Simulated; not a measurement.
# NbN: two-dimensional strain map

These are results of DFT LDA, scalar-relativistic, plane waves, PAW, not measurements. Cutoff 420 eV, Γ-centred 18×18×18 k-points, Gaussian smearing of 0.15 eV. No spin polarisation. Energies are free energies at this smearing, counted from the undisturbed cell; pressure is positive in compression.

The undisturbed cell (as given, not relaxed at this level; it stands at -7.6 GPa):

```yaml
crystal:
  lattice:
    - [0.00000, 2.19450, 2.19450]
    - [2.19450, 0.00000, 2.19450]
    - [2.19450, 2.19450, 0.00000]
  atoms:
    - { symbol: Nb, position: [0.50000, 0.50000, 0.50000] }
    - { symbol: N, position: [0.00000, 0.00000, 0.00000] }
```

The cell is strained by p along both x and y and by q along z, fractional coordinates fixed. Points are written (p, q).

Energy above the undisturbed cell in meV/atom (a dash: not computed):

```csv
p \ q,-0.030,-0.015,0.000,0.015,0.030
-0.030,50.0,31.1,24.6,28.4,40.2
-0.015,?,–,–,–,–
0.000,?,–,0.0,–,?
0.030,64.7,–,73.8,–,122.9
```

Task: Fill in the withheld energies.

Result: (-0.015, -0.030): 14.3; (0.000, -0.030): 7.8; (0.000, 0.030): 32.8.

Timing: 12 of the runs behind this (LDA single point; inputs of 2 atoms) took 3.2 to 8.7 s of wall time each (median 7.9 s), on one thread (processor not recorded). Launch command: `dft run input.yaml --threads 1 --pin off --max-ram 1228MiB --backend cpu --events-out ev --progress --plain --runs-dir out`. The program was a development build.
